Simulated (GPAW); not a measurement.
# CaCl2 (P4_2/mnm) in GPAW: further runs, part 2 of 2

GPAW 26.7.0. The steps go on from the part before.

**4. Relaxation of cell and atoms, PBEsol**

Input file run.py:

```python
from ase import Atoms
from ase.filters import FrechetCellFilter
from ase.io import write
from ase.optimize import BFGS
from gpaw import GPAW, PW, setup_paths

setup_paths.insert(0, '.')

atoms = Atoms(['Ca', 'Ca', 'Cl', 'Cl', 'Cl', 'Cl'],
              cell=[[6.40523845, 0.0, 0.0],
                    [0.0, 6.40523845, 0.0],
                    [0.0, 0.0, 4.18432545]],
              scaled_positions=[[0.0, 0.0, 0.0],
                                [0.5, 0.5, 0.5],
                                [0.19679613, 0.80320387, 0.5],
                                [0.30320387, 0.30320387, 0.0],
                                [0.80320387, 0.19679613, 0.5],
                                [0.69679613, 0.69679613, 0.0]],
              pbc=True)

calc = GPAW(mode=PW(600),
            xc='PBEsol',
            kpts={'size': (3, 3, 5), 'gamma': True},
            occupations={'name': 'fermi-dirac', 'width': 0.05},
            nbands=40,
            convergence={'density': 1e-05, 'forces': 0.0001},
            maxiter=150,
            txt='gpaw.txt')
atoms.calc = calc
opt = BFGS(FrechetCellFilter(atoms), trajectory='relax.traj', logfile='-')
done = opt.run(fmax=0.02, steps=60)
calc.write('gs.gpw')
write('result.traj', atoms)
print('Converged:', done)
print('Cell:', atoms.cell.cellpar().round(4))
print('Volume:', round(atoms.get_volume(), 4))
print(atoms.get_scaled_positions().round(5))
```

Potentials or basis: PAW data sets generated in the run's folder for this functional, pw.

Run with:

```console
$ gpaw-setup -f PBEsol Ca Cl
$ OMP_NUM_THREADS=1 python run.py
```

gpaw.txt:

```text
__  _  _
 | _ |_)|_||  |
 |__||  | ||/\| - 26.7.0

Input parameters:
  mode=PW(ecut=600.0),
  convergence={'density': 1e-05, 'forces': 0.0001},
  kpts=MonkhorstPack(size=(3, 3, 5), gamma=True),
  maxiter=150,
  nbands=40,
  occupations=Occupations(name='fermi-dirac', width=0.05),
  xc=XC(name='PBEsol')

Diagonalizing LCAO Hamiltonian
Converting LCAO to pw mode
     .---------------.
    /|               |
   / |               |
  /  | Cl            |
 *   |               |
 |   .-----Ca--------.
 |  /          Cl   /
 | /               /
 |/    Cl         /
 Ca--------------*

Atoms  # Å, Bohr magnetons
|   | symbol |        x |        y |        z |    initial magnetic moments |
|---|--------|----------|----------|----------|-----------------------------|
| 0 |     Ca | 0.000000 | 0.000000 | 0.000000 | ( 0.0000,  0.0000,  0.0000) |
| 1 |     Ca | 3.202619 | 3.202619 | 2.092163 | ( 0.0000,  0.0000,  0.0000) |
| 2 |     Cl | 1.260526 | 5.144712 | 2.092163 | ( 0.0000,  0.0000,  0.0000) |
| 3 |     Cl | 1.942093 | 1.942093 | 0.000000 | ( 0.0000,  0.0000,  0.0000) |
| 4 |     Cl | 5.144712 | 1.260526 | 2.092163 | ( 0.0000,  0.0000,  0.0000) |
| 5 |     Cl | 4.463145 | 4.463145 | 0.000000 | ( 0.0000,  0.0000,  0.0000) |

Unit cell  # Å
| periodic |        x |        y |        z |  lengths |    angles |
|----------|----------|----------|----------|----------|-----------|
|      yes | 6.405238 | 0.000000 | 0.000000 | 6.405238 | 90.000000 |
|      yes | 0.000000 | 6.405238 | 0.000000 | 6.405238 | 90.000000 |
|      yes | 0.000000 | 0.000000 | 4.184325 | 4.184325 | 90.000000 |

Number of symmetries: 8
Symmetry operations  # r_c * U_cc + t_c -> r_c
|   | kind |            matrix            |
|---|------|------------------------------|
| 0 |  E   |  1, 0, 0,  0, 1, 0,  0, 0, 1 |
| 1 |  σ   |  1, 0, 0,  0, 1, 0,  0, 0,-1 |
| 2 |  σ   |  0, 1, 0,  1, 0, 0,  0, 0, 1 |
| 3 |  C2  |  0, 1, 0,  1, 0, 0,  0, 0,-1 |
| 4 |  σ   |  0,-1, 0, -1, 0, 0,  0, 0, 1 |
| 5 |  C2  |  0,-1, 0, -1, 0, 0,  0, 0,-1 |
| 6 |  C2  | -1, 0, 0,  0,-1, 0,  0, 0, 1 |
| 7 |  i   | -1, 0, 0,  0,-1, 0,  0, 0,-1 |
[... 220 lines left out ...]
             Cl
       Ca

Atoms  # Å, Bohr magnetons
|   | symbol |        x |         y |        z |    initial magnetic moments |
|---|--------|----------|-----------|----------|-----------------------------|
| 0 |     Ca | 0.000000 | -0.000000 | 0.000000 | ( 0.0000,  0.0000,  0.0000) |
| 1 |     Ca | 3.201362 |  3.201362 | 2.091124 | ( 0.0000,  0.0000,  0.0000) |
| 2 |     Cl | 1.259536 |  5.143188 | 2.091124 | ( 0.0000,  0.0000,  0.0000) |
| 3 |     Cl | 1.941826 |  1.941826 | 0.000000 | ( 0.0000,  0.0000,  0.0000) |
| 4 |     Cl | 5.143188 |  1.259536 | 2.091124 | ( 0.0000,  0.0000,  0.0000) |
| 5 |     Cl | 4.460899 |  4.460899 | 0.000000 | ( 0.0000,  0.0000,  0.0000) |
[... 239 lines left out ...]
Atoms  # Å, Bohr magnetons
|   | symbol |        x |         y |         z |    initial magnetic moments |
|---|--------|----------|-----------|-----------|-----------------------------|
| 0 |     Ca | 0.000000 | -0.000000 | -0.000000 | ( 0.0000,  0.0000,  0.0000) |
| 1 |     Ca | 3.177933 |  3.177933 |  2.071925 | ( 0.0000,  0.0000,  0.0000) |
| 2 |     Cl | 1.241730 |  5.114135 |  2.071925 | ( 0.0000,  0.0000,  0.0000) |
| 3 |     Cl | 1.936200 |  1.936200 | -0.000000 | ( 0.0000,  0.0000,  0.0000) |
| 4 |     Cl | 5.114135 |  1.241730 |  2.071925 | ( 0.0000,  0.0000,  0.0000) |
| 5 |     Cl | 4.419665 |  4.419665 |  0.000000 | ( 0.0000,  0.0000,  0.0000) |

Unit cell  # Å
| periodic |         x |         y |         z |  lengths |    angles |
|----------|-----------|-----------|-----------|----------|-----------|
|      yes |  6.355865 | -0.000000 |  0.000000 | 6.355865 | 90.000000 |
|      yes | -0.000000 |  6.355865 | -0.000000 | 6.355865 | 90.000000 |
|      yes |  0.000000 |  0.000000 |  4.143850 | 4.143850 | 90.000003 |

Number of symmetries: 8
Symmetry operations  # r_c * U_cc + t_c -> r_c
|   | kind |            matrix            |
|---|------|------------------------------|
| 0 |  E   |  1, 0, 0,  0, 1, 0,  0, 0, 1 |
| 1 |  σ   |  1, 0, 0,  0, 1, 0,  0, 0,-1 |
| 2 |  σ   |  0, 1, 0,  1, 0, 0,  0, 0, 1 |
| 3 |  C2  |  0, 1, 0,  1, 0, 0,  0, 0,-1 |
| 4 |  σ   |  0,-1, 0, -1, 0, 0,  0, 0, 1 |
| 5 |  C2  |  0,-1, 0, -1, 0, 0,  0, 0,-1 |
| 6 |  C2  | -1, 0, 0,  0,-1, 0,  0, 0, 1 |
| 7 |  i   | -1, 0, 0,  0,-1, 0,  0, 0,-1 |
[... 191 lines left out ...]
Gap: 5.262 eV
Transition (v -> c):
  (s=0, k=0, n=23, [0.00, 0.00, 0.00]) -> (s=0, k=0, n=24, [0.00, 0.00, 0.00])
No difference between direct/indirect transitions

Stress tensor  # eV/Ang^3
|         x |         y |         z |
|-----------|-----------|-----------|
|  0.000781 | -0.000000 |  0.000000 |
| -0.000000 |  0.000781 | -0.000000 |
|  0.000000 | -0.000000 | -0.000219 |

Forces  # eV/Ang
|        x |        y |       z |
|----------|----------|---------|
| -0.00000 |  0.00000 | 0.00000 |  # Ca   0
|  0.00000 |  0.00000 | 0.00000 |  # Ca   1
|  0.03935 | -0.03935 | 0.00000 |  # Cl   2
| -0.03929 | -0.03929 | 0.00000 |  # Cl   3
| -0.03935 |  0.03935 | 0.00000 |  # Cl   4
|  0.03929 |  0.03929 | 0.00000 |  # Cl   5
[... 10 lines left out ...]
Atoms  # Å, Bohr magnetons
|   | symbol |        x |         y |         z |    initial magnetic moments |
|---|--------|----------|-----------|-----------|-----------------------------|
| 0 |     Ca | 0.000000 | -0.000000 | -0.000000 | ( 0.0000,  0.0000,  0.0000) |
| 1 |     Ca | 3.178510 |  3.178510 |  2.072555 | ( 0.0000,  0.0000,  0.0000) |
| 2 |     Cl | 1.242754 |  5.114265 |  2.072555 | ( 0.0000,  0.0000,  0.0000) |
| 3 |     Cl | 1.935754 |  1.935754 | -0.000000 | ( 0.0000,  0.0000,  0.0000) |
| 4 |     Cl | 5.114265 |  1.242754 |  2.072555 | ( 0.0000,  0.0000,  0.0000) |
| 5 |     Cl | 4.421265 |  4.421265 |  0.000000 | ( 0.0000,  0.0000,  0.0000) |

Unit cell  # Å
| periodic |         x |         y |         z |  lengths |    angles |
|----------|-----------|-----------|-----------|----------|-----------|
|      yes |  6.357019 | -0.000000 |  0.000000 | 6.357019 | 90.000000 |
|      yes | -0.000000 |  6.357019 | -0.000000 | 6.357019 | 90.000000 |
|      yes |  0.000000 |  0.000000 |  4.145110 | 4.145110 | 90.000002 |

Number of symmetries: 8
Symmetry operations  # r_c * U_cc + t_c -> r_c
|   | kind |            matrix            |
|---|------|------------------------------|
| 0 |  E   |  1, 0, 0,  0, 1, 0,  0, 0, 1 |
| 1 |  σ   |  1, 0, 0,  0, 1, 0,  0, 0,-1 |
| 2 |  σ   |  0, 1, 0,  1, 0, 0,  0, 0, 1 |
| 3 |  C2  |  0, 1, 0,  1, 0, 0,  0, 0,-1 |
| 4 |  σ   |  0,-1, 0, -1, 0, 0,  0, 0, 1 |
| 5 |  C2  |  0,-1, 0, -1, 0, 0,  0, 0,-1 |
| 6 |  C2  | -1, 0, 0,  0,-1, 0,  0, 0, 1 |
| 7 |  i   | -1, 0, 0,  0,-1, 0,  0, 0,-1 |
[... 188 lines left out ...]
Gap: 5.260 eV
Transition (v -> c):
  (s=0, k=0, n=23, [0.00, 0.00, 0.00]) -> (s=0, k=0, n=24, [0.00, 0.00, 0.00])
No difference between direct/indirect transitions

Stress tensor  # eV/Ang^3
|         x |         y |         z |
|-----------|-----------|-----------|
|  0.000922 | -0.000000 |  0.000000 |
| -0.000000 |  0.000922 | -0.000000 |
|  0.000000 | -0.000000 |  0.000084 |

Forces  # eV/Ang
|        x |        y |       z |
|----------|----------|---------|
|  0.00000 |  0.00000 | 0.00000 |  # Ca   0
|  0.00000 |  0.00000 | 0.00000 |  # Ca   1
|  0.03402 | -0.03402 | 0.00000 |  # Cl   2
| -0.03400 | -0.03400 | 0.00000 |  # Cl   3
| -0.03402 |  0.03402 | 0.00000 |  # Cl   4
|  0.03400 |  0.03400 | 0.00000 |  # Cl   5
[... 172 lines left out ...]
SCF iterations
|iter     | |      energy | eigst |  dens |force |
|---------|-|-------------|-------|-------|------|
|iter:   1| |  -26.746520 | -1.93 |       |      |
|iter:   2| |  -26.741417 | -3.99 | -2.07 |      |
|iter:   3| |  -26.717922 | -2.63 | -2.11 |      |
|iter:   4| |  -26.717900c| -4.87 | -3.14 |      |
|iter:   5| |  -26.717894c| -5.95 | -3.32 |      |
|iter:   6| |  -26.717892c| -7.05 | -4.14 |      |
|iter:   7| |  -26.717892c| -7.99c| -4.62 |      |
|iter:   8| |  -26.717892c| -8.41c| -5.00c|      |
|iter:   9| |  -26.717892c| -9.02c| -5.95c|-3.48 |
|iter:  10| |  -26.717892c| -9.67c| -6.44c|-3.95 |
|iter:  11| |  -26.717892c|-10.39c| -6.63c|-3.95 |
|iter:  12| |  -26.717892c|-11.10c| -7.12c|-4.31c|

Converged in 12 steps
Energy contributions relative to reference atoms: (reference = -87119.521916)

Energy contributions:
  Kinetic:          26.304187
  Coulomb:         -24.242610
  Zero:             -1.032709
  External:          0.000000
  Xc:              -27.746760
  Entropy:          -0.000000
  Spinorbit:         0.000000
  ----------------------------
  Free energy:     -26.717892
  Extrapolated:    -26.717892
[... 56 lines left out ...]
             Cl
       Ca

Atoms  # Å, Bohr magnetons
|   | symbol |         x |         y |         z |    initial magnetic moments |
|---|--------|-----------|-----------|-----------|-----------------------------|
| 0 |     Ca | -0.000000 | -0.000000 | -0.000000 | ( 0.0000,  0.0000,  0.0000) |
| 1 |     Ca |  3.176214 |  3.176214 |  2.072523 | ( 0.0000,  0.0000,  0.0000) |
| 2 |     Cl |  1.247866 |  5.104562 |  2.072523 | ( 0.0000,  0.0000,  0.0000) |
| 3 |     Cl |  1.928352 |  1.928352 | -0.000000 | ( 0.0000,  0.0000,  0.0000) |
| 4 |     Cl |  5.104562 |  1.247866 |  2.072523 | ( 0.0000,  0.0000,  0.0000) |
| 5 |     Cl |  4.424075 |  4.424075 | -0.000000 | ( 0.0000,  0.0000,  0.0000) |
[... 220 lines left out ...]
Forces  # eV/Ang
|        x |        y |       z |
|----------|----------|---------|
|  0.00000 |  0.00000 | 0.00000 |  # Ca   0
| -0.00000 |  0.00000 | 0.00000 |  # Ca   1
|  0.00108 | -0.00108 | 0.00000 |  # Cl   2
| -0.00110 | -0.00110 | 0.00000 |  # Cl   3
| -0.00108 |  0.00108 | 0.00000 |  # Cl   4
|  0.00110 |  0.00110 | 0.00000 |  # Cl   5

# Writing to gs.gpw (mode='')
```

Results:

| Property | Result |
| --- | --- |
| Free energy | -26.7181 eV |
| Relaxed volume | 27.88 Å³/atom |
| Relaxed cell | a = 6.352 Å, b = 6.352 Å, c = 4.145 Å, α = 90.00°, β = 90.00°, γ = 90.00° |
| Space group after relaxing (to 0.05 Å) | P4_2/mnm (No. 136) |
| Energy gained by relaxing | 2.3 meV/atom |
| Ionic steps | 6 |
| Pressure after relaxing | -0.1 GPa |
| Band gap on the k mesh | 5.25 eV, direct |

Step by step:
```tsv
step	energy change (eV)	largest force (eV/Å)	pressure (GPa)	volume (Å³)
1	0.0000	0.0490	-1.01	171.67
2	-0.0014	0.0438	-0.96	171.45
3	-0.0124	0.0556	-0.07	167.40
4	-0.0127	0.0481	-0.10	167.51
5	-0.0134	0.0211	-0.14	167.56
6	-0.0136	0.0016	-0.10	167.27
```

Final structure:
```
Ca Cl
1.0
     6.35243    0.00000    0.00000
     0.00000    6.35243    0.00000
     0.00000    0.00000    4.14505
Ca Cl
2 4
Cartesian
  0.0000 0.0000 0.0000
  3.1762 3.1762 2.0725
  1.2479 5.1046 2.0725
  1.9284 1.9284 0.0000
  5.1046 1.2479 2.0725
  4.4241 4.4241 0.0000
```

Caveat: the real-space grid changes only in steps as the cell moves; an odd mesh through Γ misses points on the zone boundary, where band edges often lie.

**5. Summary**

| level | potentials or basis | gap on the mesh (eV) | pressure (GPa) | relaxed volume (Å³/atom) | largest force (eV/Å) |
| --- | --- | --- | --- | --- | --- |
| LDA | the program's PAW data sets (release 1.2.1) made for this functional, pw | 5.06 | -0.1 | 26.50 | 0.01 |
| PBE | GPAW PAW data sets (gpaw-data 1.2.1), pw | 5.33 | 0.0 | 29.16 | 0.01 |
| PBEsol | PAW data sets generated in the run's folder for this functional, pw | 5.25 | -0.1 | 27.88 | - |

Alike in all rows: task relaxation of cell and atoms; no spin polarisation; cell relaxed; k mesh 3 × 3 × 5; cutoff (eV) 600; smearing fermi-dirac 0.05 eV.

Caveats: the real-space grid changes only in steps as the cell moves; an odd mesh through Γ misses points on the zone boundary, where band edges often lie.

Absolute energies hang on the potentials; compare differences alone.
